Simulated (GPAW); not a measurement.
# PbSe (Clausthalite) (Fm-3m) in GPAW: further runs, part 2 of 2

GPAW 26.7.0. Earlier steps stand in the parts before.

## (4) Band structure, LDA

Contents of run.py:

```python
from ase.dft.bandgap import bandgap
from ase.io import read, write
from ase.units import GPa
from gpaw import GPAW, PW, setup_paths

setup_paths.insert(0, '.')

atoms = read('PbSe.cif')

calc = GPAW(mode=PW(600),
            xc='LDA',
            kpts={'size': (6, 6, 6), 'gamma': True},
            occupations={'name': 'fermi-dirac', 'width': 0.05},
            nbands=19,
            convergence={'density': 1e-05, 'energy': 1e-05},
            maxiter=150,
            txt='gpaw.txt')
atoms.calc = calc
energy = atoms.get_potential_energy()
forces = atoms.get_forces()
stress = atoms.get_stress()
calc.write('gs.gpw')
write('result.traj', atoms)
print(f'Energy: {energy:.6f} eV')
print('Forces (eV/A):')
print(forces.round(4))
print('Stress (GPa):', (stress / GPa).round(3))
print('Fermi level:', round(calc.get_fermi_level(), 4), 'eV')
print(f'Gap: {bandgap(calc)[0]:.4f} eV, direct: {bandgap(calc, direct=True)[0]:.4f} eV')

path = atoms.cell.bandpath('GXWKGLUWLK,UX', npoints=80, eps=1e-4)
bs_calc = calc.fixed_density(kpts=path, symmetry='off', nbands=31,
                             convergence={'bands': 'CBM+6.0', 'eigenstates': 1e-6}, txt='bands.txt')
bs = bs_calc.band_structure()
bs.write('bs.json')
print(f'Gap on the path: {bandgap(bs_calc)[0]:.4f} eV')
```

Contents of PbSe.cif:

```cif
data_PbSe
_cell_length_a 4.32841274
_cell_length_b 4.32841274
_cell_length_c 4.32841274
_cell_angle_alpha 60.00000000
_cell_angle_beta 60.00000000
_cell_angle_gamma 60.00000000
_space_group_name_H-M_alt 'P1'
_space_group_name_Hall 'P 1'
_space_group_IT_number 1
loop_
_space_group_symop_operation_xyz
'x,y,z'
loop_
_atom_site_label
_atom_site_type_symbol
_atom_site_symmetry_multiplicity
_atom_site_Wyckoff_symbol
_atom_site_fract_x
_atom_site_fract_y
_atom_site_fract_z
_atom_site_occupancy
Pb1 Pb 1 a 0.0000000000 0.0000000000 0.0000000000 1
Se1 Se 1 a 0.5000000000 0.5000000000 0.5000000000 1
```

Potentials or basis: PAW data sets generated in the run's folder for this functional, pw.

Started as:

```
> gpaw-setup -f LDA Pb Se
> OMP_NUM_THREADS=1 python run.py
```

Results (log left out):

```yaml
Free_energy: -9.7037 eV
Pressure: -2.4 GPa
Band_gap_on_the_k_mesh: 0.14 eV, direct
Band_gap_along_the_path: 0.14 eV, direct
```

Levels at the corners of the path, in eV from the valence-band top:
```csv
point,band 6,band 7,band 8,band 9,band 10,band 11,band 12,band 13,band 14
Γ,-13.63,-6.39,-1.88,-1.88,-1.88,4.57,4.57,4.57,6.50
X,-12.20,-7.43,-5.02,-3.25,-3.25,3.64,5.48,5.48,5.92
W,-12.17,-8.06,-4.26,-4.26,-0.78,1.75,4.86,4.86,7.64
K,-12.21,-8.08,-4.61,-2.74,-2.43,3.30,3.91,5.33,5.75
Γ,-13.63,-6.39,-1.88,-1.88,-1.88,4.57,4.57,4.57,6.50
L,-12.58,-8.84,-1.45,-1.45,0.00,0.14,1.58,1.58,8.42
U,-12.21,-8.08,-4.61,-2.74,-2.43,3.30,3.91,5.33,5.75
W,-12.17,-8.06,-4.26,-4.26,-0.78,1.75,4.86,4.86,7.64
L,-12.58,-8.84,-1.45,-1.45,0.00,0.14,1.58,1.58,8.42
K,-12.21,-8.08,-4.61,-2.74,-2.43,3.30,3.91,5.33,5.75
U,-12.21,-8.08,-4.61,-2.74,-2.43,3.30,3.91,5.33,5.75
X,-12.20,-7.43,-5.02,-3.25,-3.25,3.64,5.48,5.48,5.92
```

Caveat: spin-orbit coupling is left out, which as a rule narrows the gap of such compounds by several tenths of an eV.

## (5) Equation of state, optPBE-vdW

Contents of run.py:

```python
from ase.eos import EquationOfState
from ase.io import Trajectory, read
from ase.units import GPa
from gpaw import GPAW, PW

atoms = read('PbSe.xyz')

traj = Trajectory('eos.traj', 'w')
volumes, energies = [], []
for x in [0.94, 0.96, 0.98, 1.0, 1.02, 1.04, 1.06]:
    a = atoms.copy()
    a.set_cell(atoms.cell * x**(1 / 3), scale_atoms=True)
    calc = GPAW(mode=PW(600),
                xc={'name': 'optPBE-vdW', 'backend': 'libvdwxc'},
                kpts={'size': (6, 6, 6), 'gamma': True},
                occupations={'name': 'fermi-dirac', 'width': 0.05},
                nbands=19,
                convergence={'density': 1e-05, 'energy': 1e-05},
                maxiter=150,
                txt=f'eos-{x:.2f}.txt')
    a.calc = calc
    energies.append(a.get_potential_energy(force_consistent=True))
    volumes.append(a.get_volume())
    calc.write(f'eos-{x:.2f}.gpw')
    traj.write(a)
    print(f'{x:.2f} {volumes[-1]:10.4f} A^3 {energies[-1]:14.6f} eV', flush=True)

v0, e0, B = EquationOfState(volumes, energies, eos='birchmurnaghan').fit()
print(f'V0 = {v0:.4f} A^3, E0 = {e0:.6f} eV, B0 = {B / GPa:.2f} GPa')
```

Contents of PbSe.xyz:

```xyz
2
Lattice="0.0000000000 3.0606500000 3.0606500000 3.0606500000 0.0000000000 3.0606500000 3.0606500000 3.0606500000 0.0000000000" Properties=species:S:1:pos:R:3 pbc="T T T"
Pb     0.0000000000      0.0000000000      0.0000000000
Se     3.0606500000      3.0606500000      3.0606500000
```

Potentials or basis: GPAW PAW data sets (gpaw-data 1.2.1), pw.

Started as:

```
> OMP_NUM_THREADS=1 python run.py
```

Log:

```text
__  _  _
 | _ |_)|_||  |
 |__||  | ||/\| - 26.7.0

Input parameters:
  mode=PW(ecut=600.0),
  convergence={'density': 1e-05, 'energy': 1e-05},
  kpts=MonkhorstPack(size=(6, 6, 6), gamma=True),
  maxiter=150,
  nbands=19,
  occupations=Occupations(name='fermi-dirac', width=0.05),
  xc=XC(name='optPBE-vdW', backend='libvdwxc')

Diagonalizing LCAO Hamiltonian
Converting LCAO to pw mode

                Se

       Pb

Atoms  # Å, Bohr magnetons
|   | symbol |        x |        y |        z |    initial magnetic moments |
|---|--------|----------|----------|----------|-----------------------------|
| 0 |     Pb | 0.000000 | 0.000000 | 0.000000 | ( 0.0000,  0.0000,  0.0000) |
| 1 |     Se | 3.019285 | 3.019285 | 3.019285 | ( 0.0000,  0.0000,  0.0000) |

Unit cell  # Å
| periodic |        x |        y |        z |  lengths |    angles |
|----------|----------|----------|----------|----------|-----------|
|      yes | 0.000000 | 3.019285 | 3.019285 | 4.269914 | 60.000000 |
|      yes | 3.019285 | 0.000000 | 3.019285 | 4.269914 | 60.000000 |
|      yes | 3.019285 | 3.019285 | 0.000000 | 4.269914 | 60.000000 |

Number of symmetries: 48
Symmetry operations  # r_c * U_cc + t_c -> r_c
|    | kind |            matrix            |
|----|------|------------------------------|
|  0 |  σ   |  1, 0, 0,  1, 0,-1,  1,-1, 0 |
|  1 |  C2  |  1, 0, 0,  1,-1, 0,  1, 0,-1 |
|  2 |  E   |  1, 0, 0,  0, 1, 0,  0, 0, 1 |
|  3 |  σ   |  1, 0, 0,  0, 0, 1,  0, 1, 0 |
|  4 |  C4  |  1, 0,-1,  1, 0, 0,  1,-1, 0 |
|  5 |  S6  |  1, 0,-1,  1,-1, 0,  1, 0, 0 |
|  6 |  σ   |  1, 0,-1,  0, 1,-1,  0, 0,-1 |
|  7 |  C3  |  1, 0,-1,  0, 0,-1,  0, 1,-1 |
|  8 |  S6  |  1,-1, 0,  1, 0, 0,  1, 0,-1 |
|  9 |  C4  |  1,-1, 0,  1, 0,-1,  1, 0, 0 |
| 10 |  C3  |  1,-1, 0,  0,-1, 1,  0,-1, 0 |
| 11 |  σ   |  1,-1, 0,  0,-1, 0,  0,-1, 1 |
| 12 |  σ   |  0, 1, 0,  1, 0, 0,  0, 0, 1 |
| 13 |  C4  |  0, 1, 0,  0, 1,-1, -1, 1, 0 |
| 14 |  C3  |  0, 1, 0,  0, 0, 1,  1, 0, 0 |
| 15 |  S6  |  0, 1, 0, -1, 1, 0,  0, 1,-1 |
| 16 |  C2  |  0, 1,-1,  1, 0,-1,  0, 0,-1 |
| 17 |  σ   |  0, 1,-1,  0, 1, 0, -1, 1, 0 |
| 18 |  S4  |  0, 1,-1,  0, 0,-1,  1, 0,-1 |
| 19 |  C4  |  0, 1,-1, -1, 1, 0,  0, 1, 0 |
| 20 |  C3  |  0, 0, 1,  1, 0, 0,  0, 1, 0 |
| 21 |  σ   |  0, 0, 1,  0, 1, 0,  1, 0, 0 |
| 22 |  S6  |  0, 0, 1,  0,-1, 1, -1, 0, 1 |
| 23 |  C4  |  0, 0, 1, -1, 0, 1,  0,-1, 1 |
| 24 |  S4  |  0, 0,-1,  1, 0,-1,  0, 1,-1 |
| 25 |  C3  |  0, 0,-1,  0, 1,-1,  1, 0,-1 |
| 26 |  C2  |  0, 0,-1,  0,-1, 0, -1, 0, 0 |
| 27 |  S6  |  0, 0,-1, -1, 0, 0,  0,-1, 0 |
| 28 |  S4  |  0,-1, 1,  1,-1, 0,  0,-1, 0 |
| 29 |  C4  |  0,-1, 1,  0, 0, 1, -1, 0, 1 |
| 30 |  C2  |  0,-1, 1,  0,-1, 0,  1,-1, 0 |
[... 95 lines left out ...]
    charge:  0.0  # [|e|]
    compensation charges:
      type: gauss
      rc: 0.27  # [Å]
      lmax: 2
    cutoffs:
      filter: 1.77  # [Å]
      core: 2.67  # [Å]
    projectors
    | kind |    occ | energy [eV] | rcut [Å] |
    |------|--------|-------------|----------|
    |   4s |  2.000 |     -17.277 |    0.847 |
    |   4p |  4.000 |      -6.512 |    1.005 |
    |    s |        |       9.935 |    0.847 |
    |    p |        |      20.699 |    1.005 |
    |    d |        |       0.000 |    0.847 |

    Using partial waves for Se as LCAO basis

Reference energy: -633377.995495  # eV

eigensolver:
  PPCG
  Converge bands: occupied
  niter=2

density mixing:
  MSR1-Mixer
  Pratt-step length: 0.05
  Maximum mixing coefficient: 0.75
  Old densities: 10
  SVD Regularization: 0.005
  Good broyden scale: 1.0
  Trust region scale: 1.0
  Backstep threshold: 4.0
  History deletion threshold: 6.0
  Fourier metric: weight=20.0, sigma=0.015

occupation numbers:
  Fermi-Dirac:
    width: 0.0500  # eV

poisson solver:
  ecut: 4800.0  # eV

xc functional:
  name: vdW-optPBE with libvdwxc
  Mode: serial
  Semilocal: GGA_X_OPTPBE_VDW+LDA_C_PW with 2 nearest neighbor stencil
  Corresponding non-local functional: vdW-DF
  Local blocksize: 50 x 50 x 50
  PAW datasets: PBE

convergence criteria:
- Maximum integral of absolute [dens]ity change: 1e-05 electrons / valence electron
- Maximum [total energy] change in last 3 cyles: 1e-05 eV / valence electron
- Maximum integral of absolute [eigenst]ate change: 4e-08 eV^2 / valence electron
maximum number of iterations: 150

SCF iterations
|iter     | |      energy | eigst |  dens |
|---------|-|-------------|-------|-------|
|iter:   1| |  -51.297389 | -0.23 |       |
|iter:   2| |  -51.237687 | -2.03 | -1.22 |
|iter:   3| |  -51.043985 | -1.78 | -1.27 |
|iter:   4| |  -51.046452 | -3.44 | -1.90 |
|iter:   5| |  -51.047372 | -4.10 | -2.27 |
|iter:   6| |  -51.047443 | -5.62 | -3.09 |
|iter:   7| |  -51.047448c| -6.88 | -3.71 |
|iter:   8| |  -51.047448c| -7.83c| -4.46 |
|iter:   9| |  -51.047448c| -8.10c| -5.18c|

Converged in 9 steps
Energy contributions relative to reference atoms: (reference = -633377.995495)

Energy contributions:
  Kinetic:          28.048924
  Coulomb:         -26.608680
  Zero:             -0.451120
  External:          0.000000
  Xc:              -52.035730
  Entropy:          -0.001685
  Spinorbit:         0.000000
  ----------------------------
  Free energy:     -51.048291
  Extrapolated:    -51.047448

dipole moment: (-25.371742, -25.371742, -25.371742)  # |e|*Ang

Fermi level: 6.826
Eigenvalues  # (at kpt = [0.000, 0.000, 0.000])
| band index |      eig [eV] | occ [0-2] |
|------------|---------------|-----------|
|          0 |       -10.427 |     2.000 |
|        ... |               |           |
|          2 |       -10.423 |     2.000 |
|          3 |       -10.423 |     2.000 |
|          4 |       -10.423 |     2.000 |
|          5 |        -7.263 |     2.000 |
|          6 |         0.502 |     2.000 |
|          7 |         4.589 |     2.000 |
[... 9 lines left out ...]
|         17 |        15.518 |     0.000 |
|         18 |        15.769 |     0.000 |

Gap: 0.159 eV
Transition (v -> c):
  (s=0, k=15, n=9, [0.50, 0.50, 0.50]) -> (s=0, k=15, n=10, [0.50, 0.50, 0.50])
No difference between direct/indirect transitions
# Writing to eos-0.96.gpw (mode='')
```

stdout:

```text
0.94    53.9013 A^3     -51.000513 eV
0.96    55.0481 A^3     -51.048291 eV
0.98    56.1949 A^3     -51.085556 eV
1.00    57.3418 A^3     -51.113319 eV
1.02    58.4886 A^3     -51.132444 eV
1.04    59.6354 A^3     -51.143694 eV
1.06    60.7823 A^3     -51.148103 eV
<dir> UserWarning: The minimum volume of your fit is not in your volumes.  You may not have a minimum in your dataset!
  warnings.warn(
V0 = 60.9706 A^3, E0 = -51.148163 eV, B0 = 46.41 GPa
```

eos-0.94.txt:

```text
SCF iterations
|iter     | |      energy | eigst |  dens |
|---------|-|-------------|-------|-------|
|iter:   1| |  -51.236916 | -0.21 |       |
|iter:   2| |  -51.180803 | -2.01 | -1.23 |
|iter:   3| |  -50.996231 | -1.81 | -1.28 |
|iter:   4| |  -50.998435 | -3.44 | -1.91 |
|iter:   5| |  -50.999291 | -4.13 | -2.29 |
|iter:   6| |  -50.999362 | -5.61 | -3.07 |
|iter:   7| |  -50.999366c| -6.92 | -3.73 |
|iter:   8| |  -50.999366c| -7.80c| -4.45 |
|iter:   9| |  -50.999367c| -8.14c| -5.21c|

Converged in 9 steps
Energy contributions relative to reference atoms: (reference = -633377.995495)

Energy contributions:
  Kinetic:          29.976461
  Coulomb:         -28.170583
  Zero:             -0.449738
  External:          0.000000
  Xc:              -52.354360
  Entropy:          -0.002293
  Spinorbit:         0.000000
  ----------------------------
  Free energy:     -51.000513
  Extrapolated:    -50.999367

dipole moment: (-25.197277, -25.197277, -25.197277)  # |e|*Ang

Fermi level: 7.109
Eigenvalues  # (at kpt = [0.000, 0.000, 0.000])
| band index |      eig [eV] | occ [0-2] |
|------------|---------------|-----------|
|          0 |       -10.173 |     2.000 |
|        ... |               |           |
|          2 |       -10.169 |     2.000 |
|          3 |       -10.169 |     2.000 |
|          4 |       -10.169 |     2.000 |
|          5 |        -7.157 |     2.000 |
|          6 |         0.837 |     2.000 |
|          7 |         4.785 |     2.000 |
[... 9 lines left out ...]
|         17 |        15.938 |     0.000 |
|         18 |        16.075 |     0.000 |

Gap: 0.080 eV
Transition (v -> c):
  (s=0, k=15, n=9, [0.50, 0.50, 0.50]) -> (s=0, k=15, n=10, [0.50, 0.50, 0.50])
No difference between direct/indirect transitions
# Writing to eos-0.94.gpw (mode='')
```

Results:

* Equilibrium volume: 30.49 Å³/atom (rough: see the caveat)
* Bulk modulus: 46 GPa (rough)

Energy against volume, from the lowest point:
| volume (Å³/atom) | energy (meV/atom) |
| --- | --- |
| 26.951 | 73.80 |
| 27.524 | 49.91 |
| 28.097 | 31.27 |
| 28.671 | 17.39 |
| 29.244 | 7.83 |
| 29.818 | 2.20 |
| 30.391 | 0.00 |

Caveat: the minimum lies near or beyond the end of the volumes run; the PAW data sets were made with another functional, which shifts forces and pressure a little. Spin-orbit coupling is left out, which matters for the levels of Pb.

## (6) Summary

| task | level | potentials or basis | eigensolver | band path | band points | data set | gap on the mesh (eV) | pressure (GPa) |
| --- | --- | --- | --- | --- | --- | --- | --- | --- |
| equation of state | TPSS+D4 | GPAW PAW data sets (gpaw-data 1.2.1), pw | davidson | - | - | - | - | - |
| band structure | LDA | JTH PAW 2.0, LDA, pw | - | GXWKGLUWLK,UX | 60 | Pb jth, Se jth | 0.18 | -2.1 |
| band structure | LDA | PAW data sets generated in the run's folder for this functional, pw | - | GXWKGLUWLK,UX | 80 | - | 0.14 | -2.4 |
| equation of state | optPBE-vdW | GPAW PAW data sets (gpaw-data 1.2.1), pw | - | - | - | - | - | - |

Alike in all rows: no spin polarisation; cell as given; k mesh 6 × 6 × 6; cutoff (eV) 600; smearing fermi-dirac 0.05 eV.

Caveats: the PAW data sets were made with another functional, which shifts forces and pressure a little (some runs); spin-orbit coupling is left out, which as a rule narrows the gap of such compounds by several tenths of an eV (some runs); the fit is doubtful: noisy points or a state that changes with volume (some runs); the program truncates these outside data sets (some runs); the minimum lies near or beyond the end of the volumes run (some runs).

Total energies depend on the potentials used, so only differences within one code and one set of settings carry meaning.

## (7) How close it comes

Step 3. A measured gap of PbSe is 0.28 eV (direct; 300 K; a printed reference work, monograph); the calculated 0.18 eV misses it by -0.10 eV. 2 values of this kind are on record (0.15 to 0.28 eV); this one was drawn at random. Spin-orbit coupling on Pb, Se is left out. The value is that of LDA, without temperature or zero-point motion. Semilocal functionals fall short of measured gaps as a rule.

Step 4. A measured gap of PbSe is 0.15 eV (direct; 4.2 K; a printed reference work, monograph); the calculated 0.14 eV misses it by -0.01 eV. 2 values of this kind are on record (0.15 to 0.28 eV); this one was drawn at random. Spin-orbit coupling on Pb, Se is left out. The value is that of LDA, without temperature or zero-point motion. Semilocal functionals fall short of measured gaps as a rule.
